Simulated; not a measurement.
# AlPt3 (Pm-3m): reference runs

Reference runs on AlPt3: the cell as given and a disturbed copy.

Program: an electronic-structure code. These are calculated values, not measurements. Logs are shortened: lines on timing, memory, paths and dates and some standing lists are left out, and cuts for length are marked.

## 1. Starting point

Symmetry: Pm-3m, No. 221, cubic system. Conventional cell: a = 3.890 Å, b = 3.890 Å, c = 3.890 Å, α = 90.00°, β = 90.00°, γ = 90.00°. Pt (site symmetry 4/mmm) has 8 Pt at 2.75 Å and 4 Al at 2.75 Å as nearest neighbours. Around Al (site symmetry m-3m) lie 12 Pt at 2.75 Å.

The cell comes from a database or a generator and needn't be the stable form of this composition.

## 2. Single point, PBE

input.yaml

```yaml
crystal:
  lattice:
    - [3.88993174, 0.0, 0.0]
    - [0.0, 3.88993174, 0.0]
    - [0.0, 0.0, 3.88993174]
  atoms:
    - { symbol: Pt, position: [0.5, 0.0, 0.5] }
    - { symbol: Pt, position: [0.5, 0.5, 0.0] }
    - { symbol: Pt, position: [0.0, 0.5, 0.5] }
    - { symbol: Al, position: [0.0, 0.0, 0.0] }
hamiltonian:
  xc: pbe
  pseudopotentials: { kind: paw }
kpoints:
  mp_grid: { grid: [7, 7, 7] }
scf:
  occupations: { method: fermi_dirac, width: 0.05 }
output:
  forces: true
  stress: true
  eigenvalues: true
  write_density: true
  write_potential: true
  elf: true
  volumetric_format: npy
```

Potentials or basis: built-in PAW.

Run with:

```bash
$ dft run input.yaml --threads 2 --pin off --max-ram 5120MiB --backend cpu --events-out ev --progress --plain --runs-dir out
```

What it wrote:

```text
Warning: RAYON_NUM_THREADS=2 ignored (pool sized by the plan → 2); use --threads N
Engine: dft, aarch64-unknown-linux-gnu
Pseudopotentials: kind: paw
Pseudopotential: Pt, paw, valence charge 18, recommended cutoff 420 eV (normal), Pt.paw
Pseudopotential: Al, paw, valence charge 3, recommended cutoff 420 eV (normal), Al.paw
Functional definition: PBE
  parameter kappa = 0.804
  parameter beta = 0.06672455060314922
  exchange = pbe_x(kappa = kappa, mu = beta*pi^2/3)
  correlation = pbe_c(beta = beta)
Crystal: 4 atoms, lattice volume = 58.861 Å³
Basis set: ecut = 420 eV, 1189 PW (Γ), exchange–correlation on 54×54×54 points (8 copies of the dense FFT grid, shifted against one another)
Bands: 35, of which v1, the nominal top of the filled ones, is band 29 counted from 1 (28 counted from 0)
Symmetry: 48 space group operations
Space group: Pm-3m (ITA 221), of the structure as read, at distance tolerance 3.9e-5 Å
k-points: 20 of 343
Non-local potential: Pt, projectors of the file, l = 0: 3, l = 1: 2, l = 2: 2, l = 3: 1
Non-local potential: Al, projectors of the file, l = 0: 2, l = 1: 2, l = 2: 1
PAW form: soft (Blöchl's): semilocal exchange-correlation on the pseudo side does not see the compensation charge
PAW one-centre angular grid: Pt, 590 points (default); XC on 64 Gauss nodes
PAW one-centre angular grid: Al, 110 points (default); XC on 64 Gauss nodes
Initial density: superposition of atomic densities (neutral atoms: chi_scale 0, normalization atom), corrected by the library's trained network
Initial wavefunctions: pseudopotential atomic-orbital guess
Functional: x = pbe(κ = 0.804, μ = 0.2195149727645171), c = pbe(β = 0.06672455060314922)
SCF iter   1: F=—  HF=-38109.268001 eV  |F-HF|=—  |Δ(HF+E_count)|=         —  Δρ=7.61e-3  dr2=3.03e-2  ethr=1.77e-3  ⟨swp⟩=6.4  Hψ=2717  notcnv=0
preconditioner: auto → Kerker (q_TF=auto, 2.714 Å⁻¹)  [metal: Δε(μ)=0.035 eV  Ē_g=8.649 eV  σ=0.050 eV  W_gap=0.17  n_scr=18 (ndim 8)  ℏωp=27.8 eV  f_vac=0.000  D(μ)=2.83/eV (n_scr^D=26)]
SCF iter   2: F=—  HF=-38109.265158 eV  |F-HF|=—  |Δ(HF+E_count)|=   2.84e-3  Δρ=3.84e-3  dr2=9.18e-3  ethr=5.31e-5  ⟨swp⟩=1.5  Hψ=943  notcnv=0  defer=1
SCF iter   3: F=—  HF=-38109.263514 eV  |F-HF|=—  |Δ(HF+E_count)|=   1.64e-3  Δρ=5.71e-4  dr2=3.38e-4  ethr=1.61e-5  ⟨swp⟩=2.4  Hψ=947  notcnv=0  defer=1
SCF iter   4: F=—  HF=-38109.263414 eV  |F-HF|=—  |Δ(HF+E_count)|=   1.00e-4  Δρ=1.28e-4  dr2=1.85e-5  ethr=5.93e-7  ⟨swp⟩=2.2  Hψ=949  notcnv=0  defer=1
SCF iter   5: F=—  HF=-38109.263502 eV  |F-HF|=—  |Δ(HF+E_count)|=   8.89e-5  Δρ=3.21e-5  dr2=4.56e-7  ethr=3.25e-8  ⟨swp⟩=2.0  Hψ=938  notcnv=0  defer=1
SCF iter   6: F=-38109.263502 eV  HF=-38109.263502 eV  |F-HF|=9.89e-9  |Δ(HF+E_count)|=   8.64e-8  Δρ=7.23e-6  dr2=2.66e-8  ethr=1.75e-10  ⟨swp⟩=10.5  Hψ=4206  notcnv=0
SCF 1 converged in 6 iterations: F = -38109.263502 eV  dr2 = 2.66e-8
SCF converged after 6 iterations
Free energy (F): -38109.263502 eV
Harris-Foulkes:  -38109.263502 eV  (|F-HF|=9.89e-9)
Internal energy: -38109.240440 eV  (E = F + TS)
E sigma→0 (E₀):  -38109.251971 eV
Entropy (-TS):   -0.023062 eV (-5.766 meV/atom)
Fermi energy:    20.228064 eV
--- Per-component energies (eV) ---
  E_band       = -512.549653
  E_kinetic    = 1941.608989
  E_local      = -5555.792086  (includes V_loc(G=0)·N_el)
  E_nonlocal   = 606.169752
  E_hartree    = 2153.399030
  E_xc         = -828.802451
  E_vxc        = -942.537806  (∫ρ·V_xc dr)
  E_paw        = -28828.771745  (= ΣΔE_a)
  E_vpaw       = -868.786472  (= ΣTr[D̂ρ^β])
  E_aug_tail   = 0.000555  (compensation charges beyond the density's cutoff)
  E_ewald      = -7597.052483
  E_smearing   = -0.023062  (= −TS)
  E_closure    = -0.000000  (closes the sum)
  Σ components = -38109.263502   (vs F -38109.263502, Δ=0.00e0)
--- Forces (eV/Å), atoms counted from 1 ---
  atom   1  Pt     0.00000000    -0.00000000     0.00000000
  atom   2  Pt     0.00000000    -0.00000000    -0.00000000
  atom   3  Pt     0.00000000     0.00000000     0.00000000
  atom   4  Al     0.00000000     0.00000000    -0.00000000
  max |Σ_I F_I| component: 2.12e-28 eV/Å
--- Stress (GPa, compression-positive) ---
        5.386494       0.000000       0.000000
        0.000000       5.386494       0.000000
        0.000000       0.000000       5.386494
  P = ⅓ Tr σ = 5.3865 GPa (53.865 kbar)
--- Band table (eV; the first three rows and the last of 20) ---
  k-point 0: bands = ["-78.2662", "-78.2286", "-78.2286", "-32.6676", "-32.6676", "-32.6676", "-32.4336", "-32.4336", "-32.4336", "-32.3189", "-32.3189", "-32.3189", "9.5234", "12.8680", "14.2484", "14.2484", "14.2484", "14.2547", "14.2547", "17.7272", "17.7272", "17.7272", "19.2787", "19.2787", "20.3341", "20.4024", "20.4024", "20.4024", "20.8412", "20.8412", "20.8412", "26.3339", "27.4284", "27.4284", "29.2380"]
  k-point 1: bands = ["-78.2645", "-78.2302", "-78.2286", "-32.6580", "-32.6580", "-32.6513", "-32.4364", "-32.4364", "-32.4343", "-32.3372", "-32.3260", "-32.3260", "9.7790", "13.0380", "14.2009", "14.3235", "14.3738", "14.3738", "14.4821", "17.5060", "17.5060", "17.5983", "18.9037", "19.2824", "19.6148", "19.6148", "19.6482", "20.0904", "20.8419", "21.8175", "21.8175", "26.0269", "27.4244", "27.8039", "29.3596"]
  k-point 2: bands = ["-78.2601", "-78.2346", "-78.2285", "-32.6338", "-32.6338", "-32.6054", "-32.4455", "-32.4455", "-32.4359", "-32.3878", "-32.3417", "-32.3417", "10.5153", "13.3946", "13.9844", "14.5144", "14.7174", "14.7174", "15.1089", "17.0559", "17.0559", "17.2889", "17.8469", "18.5882", "18.7205", "18.7205", "19.1478", "19.5480", "20.8435", "23.2841", "23.2841", "24.9252", "27.4535", "28.5433", "28.5433"]
  k-point 19: bands = ["-78.2422", "-78.2404", "-78.2404", "-32.7851", "-32.6050", "-32.6034", "-32.6034", "-32.3648", "-32.3648", "-32.3198", "-32.3198", "-32.3192", "12.3551", "13.4569", "13.7169", "13.7169", "16.2385", "16.2385", "16.4484", "16.7893", "17.2856", "17.2856", "17.9228", "17.9228", "18.1744", "18.6845", "18.6845", "19.6712", "20.3800", "20.6040", "20.6040", "24.0807", "24.7473", "24.7473", "25.6620"]
```

Run time: 1.3 s. Hardware: 2 threads of Arm Neoverse V2, shared host; peak memory 0.32 GiB.

What came out:

```
Free energy            : -38109.2635 eV
Pressure               : 5.4 GPa
Band gap on the k mesh : none (metal or under the smearing width)
```

Levels at points of the mesh, in eV from the Fermi level:
```csv
k point,band 24,band 25,band 26,band 27,band 28,band 29,band 30,band 31,band 32,band 33
"(0.00, 0.00, 0.00)",-0.95,0.11,0.17,0.17,0.17,0.61,0.61,0.61,6.11,7.20
```

## 3. Single point, PBE (atoms moved at random, drawn with an rms of 0.05 Å)

input.yaml

```yaml
crystal:
  lattice:
    - [3.88993174, 0.0, 0.0]
    - [0.0, 3.88993174, 0.0]
    - [0.0, 0.0, 3.88993174]
  atoms:
    - { symbol: Pt, position: [0.495405, -0.01201, 0.502346] }
    - { symbol: Pt, position: [0.499319, 0.508671, 0.001522] }
    - { symbol: Pt, position: [0.00653, 0.497933, 0.509119] }
    - { symbol: Al, position: [0.00803, -0.004663, -0.005894] }
hamiltonian:
  xc: pbe
  pseudopotentials: { kind: paw }
kpoints:
  mp_grid: { grid: [7, 7, 7] }
scf:
  occupations: { method: fermi_dirac, width: 0.05 }
output:
  forces: true
  stress: true
  eigenvalues: true
```

Potentials or basis: built-in PAW.

Run with:

```bash
$ dft run input.yaml --threads 2 --pin off --max-ram 5120MiB --backend cpu --events-out ev --progress --plain --runs-dir out
```

What it wrote:

```text
Warning: RAYON_NUM_THREADS=2 ignored (pool sized by the plan → 2); use --threads N
Engine: dft, aarch64-unknown-linux-gnu
Pseudopotentials: kind: paw
Pseudopotential: Pt, paw, valence charge 18, recommended cutoff 420 eV (normal), Pt.paw
Pseudopotential: Al, paw, valence charge 3, recommended cutoff 420 eV (normal), Al.paw
Functional definition: PBE
  parameter kappa = 0.804
  parameter beta = 0.06672455060314922
  exchange = pbe_x(kappa = kappa, mu = beta*pi^2/3)
  correlation = pbe_c(beta = beta)
Crystal: 4 atoms, lattice volume = 58.861 Å³
Basis set: ecut = 420 eV, 1189 PW (Γ), exchange–correlation on 54×54×54 points (8 copies of the dense FFT grid, shifted against one another)
Bands: 35, of which v1, the nominal top of the filled ones, is band 29 counted from 1 (28 counted from 0)
Symmetry: 1 space group operations
Space group: P1 (ITA 1), of the structure as read, at distance tolerance 3.9e-5 Å
k-points: 172 of 343 (time reversal used)
Non-local potential: Pt, projectors of the file, l = 0: 3, l = 1: 2, l = 2: 2, l = 3: 1
Non-local potential: Al, projectors of the file, l = 0: 2, l = 1: 2, l = 2: 1
PAW form: soft (Blöchl's): semilocal exchange-correlation on the pseudo side does not see the compensation charge
PAW one-centre angular grid: Pt, 590 points (default); XC on 64 Gauss nodes
PAW one-centre angular grid: Al, 110 points (default); XC on 64 Gauss nodes
Initial density: superposition of atomic densities (neutral atoms: chi_scale 0, normalization atom), corrected by the library's trained network
Initial wavefunctions: pseudopotential atomic-orbital guess
Functional: x = pbe(κ = 0.804, μ = 0.2195149727645171), c = pbe(β = 0.06672455060314922)
SCF iter   1: F=—  HF=-38109.204298 eV  |F-HF|=—  |Δ(HF+E_count)|=         —  Δρ=7.46e-3  dr2=2.86e-2  ethr=1.77e-3  ⟨swp⟩=6.5  Hψ=23269  notcnv=0
preconditioner: auto → Kerker (q_TF=auto, 2.714 Å⁻¹)  [metal: Δε(μ)=0.006 eV  Ē_g=8.683 eV  σ=0.050 eV  W_gap=0.03  n_scr=18 (ndim 8)  ℏωp=27.8 eV  f_vac=0.000  D(μ)=2.95/eV (n_scr^D=26)]
SCF iter   2: F=—  HF=-38109.202171 eV  |F-HF|=—  |Δ(HF+E_count)|=   2.13e-3  Δρ=3.77e-3  dr2=8.63e-3  ethr=5.02e-5  ⟨swp⟩=1.7  Hψ=8318  notcnv=0  defer=6
SCF iter   3: F=—  HF=-38109.200693 eV  |F-HF|=—  |Δ(HF+E_count)|=   1.48e-3  Δρ=5.57e-4  dr2=3.04e-4  ethr=1.51e-5  ⟨swp⟩=2.5  Hψ=8373  notcnv=0  defer=6
SCF iter   4: F=—  HF=-38109.200604 eV  |F-HF|=—  |Δ(HF+E_count)|=   8.90e-5  Δρ=1.24e-4  dr2=1.88e-5  ethr=5.34e-7  ⟨swp⟩=2.4  Hψ=8280  notcnv=0  defer=6
SCF iter   5: F=—  HF=-38109.200656 eV  |F-HF|=—  |Δ(HF+E_count)|=   5.22e-5  Δρ=3.34e-5  dr2=4.80e-7  ethr=3.30e-8  ⟨swp⟩=2.0  Hψ=8072  notcnv=0  defer=6
SCF iter   6: F=-38109.200656 eV  HF=-38109.200656 eV  |F-HF|=1.12e-8  |Δ(HF+E_count)|=   8.65e-8  Δρ=7.39e-6  dr2=2.84e-8  ethr=1.75e-10  ⟨swp⟩=7.3  Hψ=23585  notcnv=0
SCF 1 converged in 6 iterations: F = -38109.200656 eV  dr2 = 2.84e-8
SCF converged after 6 iterations
Free energy (F): -38109.200656 eV
Harris-Foulkes:  -38109.200656 eV  (|F-HF|=1.12e-8)
Internal energy: -38109.176680 eV  (E = F + TS)
E sigma→0 (E₀):  -38109.188668 eV
Entropy (-TS):   -0.023976 eV (-5.994 meV/atom)
Fermi energy:    20.235480 eV
--- Per-component energies (eV) ---
  E_band       = -512.700431
  E_kinetic    = 1941.988885
  E_local      = -5563.834520  (includes V_loc(G=0)·N_el)
  E_nonlocal   = 606.271324
  E_hartree    = 2157.222106
  E_xc         = -828.891739
  E_vxc        = -942.655058  (∫ρ·V_xc dr)
  E_paw        = -28828.850855  (= ΣΔE_a)
  E_vpaw       = -868.904981  (= ΣTr[D̂ρ^β])
  E_aug_tail   = 0.000562  (compensation charges beyond the density's cutoff)
  E_ewald      = -7593.082443
  E_smearing   = -0.023976  (= −TS)
  E_closure    = -0.000000  (closes the sum)
  Σ components = -38109.200656   (vs F -38109.200656, Δ=0.00e0)
--- Forces (eV/Å), atoms counted from 1 ---
  atom   1  Pt     0.49011010     1.09203665    -0.15609541
  atom   2  Pt     0.36969504    -0.79101942     0.33358317
  atom   3  Pt    -0.67418159    -0.46844988    -0.35707478
  atom   4  Al    -0.18562573     0.16743833     0.17958606
  max |Σ_I F_I| component: 5.67e-6 eV/Å
--- Stress (GPa, compression-positive) ---
        5.956619       0.119637       0.021358
        0.119637       6.160553       0.025548
        0.021358       0.025548       6.304833
  P = ⅓ Tr σ = 6.1407 GPa (61.407 kbar)
--- Band table (eV; the first three rows and the last of 172) ---
  k-point 0: bands = ["-78.2663", "-78.2286", "-78.2265", "-32.6747", "-32.6718", "-32.6663", "-32.4354", "-32.4341", "-32.4326", "-32.3181", "-32.3180", "-32.3169", "9.5209", "12.8600", "14.2299", "14.2416", "14.2444", "14.2471", "14.2524", "17.7057", "17.7203", "17.7282", "19.2449", "19.2591", "20.2182", "20.4161", "20.4322", "20.5523", "20.8294", "20.8342", "20.8365", "26.3184", "27.4105", "27.4250", "29.2647"]
  k-point 1: bands = ["-78.2645", "-78.2302", "-78.2266", "-32.6667", "-32.6578", "-32.6536", "-32.4446", "-32.4373", "-32.4268", "-32.3367", "-32.3240", "-32.3234", "9.7763", "13.0291", "14.1934", "14.3063", "14.3498", "14.3741", "14.4895", "17.4454", "17.5001", "17.6443", "18.8563", "19.2437", "19.6032", "19.6294", "19.6932", "20.1204", "20.8326", "21.8212", "21.8322", "26.0229", "27.4089", "27.8061", "29.3699"]
  k-point 2: bands = ["-78.2599", "-78.2348", "-78.2267", "-32.6444", "-32.6328", "-32.6084", "-32.4601", "-32.4470", "-32.4230", "-32.3854", "-32.3392", "-32.3381", "10.5121", "13.3868", "13.9765", "14.4965", "14.6900", "14.7147", "15.1161", "17.0074", "17.0423", "17.3239", "17.8298", "18.4724", "18.7208", "18.8384", "19.1807", "19.5467", "20.8371", "23.2824", "23.2959", "24.9335", "27.4328", "28.5464", "28.5601"]
  k-point 171: bands = ["-78.2535", "-78.2369", "-78.2309", "-32.6619", "-32.5716", "-32.5423", "-32.5098", "-32.4932", "-32.4122", "-32.3860", "-32.3630", "-32.3475", "11.9879", "13.1297", "14.3651", "14.6705", "15.0179", "15.3626", "15.7442", "16.2582", "16.3363", "16.4957", "17.6476", "17.8088", "18.1049", "18.4761", "18.9971", "19.0314", "20.1956", "23.5485", "23.9850", "24.7204", "25.2139", "27.6505", "29.0881"]
```

Wall time 12 s (2 threads of Arm Neoverse V2, shared host); peak memory 0.55 GiB.

What came out:

- Free energy: -38109.2007 eV
- Pressure: 6.1 GPa
- Largest force: 1.207 eV/Å
- Band gap on the k mesh: none (metal or under the smearing width)

Forces on the atoms (eV/Å):
```
Pt   0.490  1.092 -0.156
Pt   0.370 -0.791  0.334
Pt  -0.674 -0.468 -0.357
Al  -0.186  0.167  0.180
```

Stress tensor (GPa, compression positive):
```
5.96 0.12 0.02
0.12 6.16 0.03
0.02 0.03 6.30
```

The run has no spin-orbit coupling, so splittings on Pt are missing.
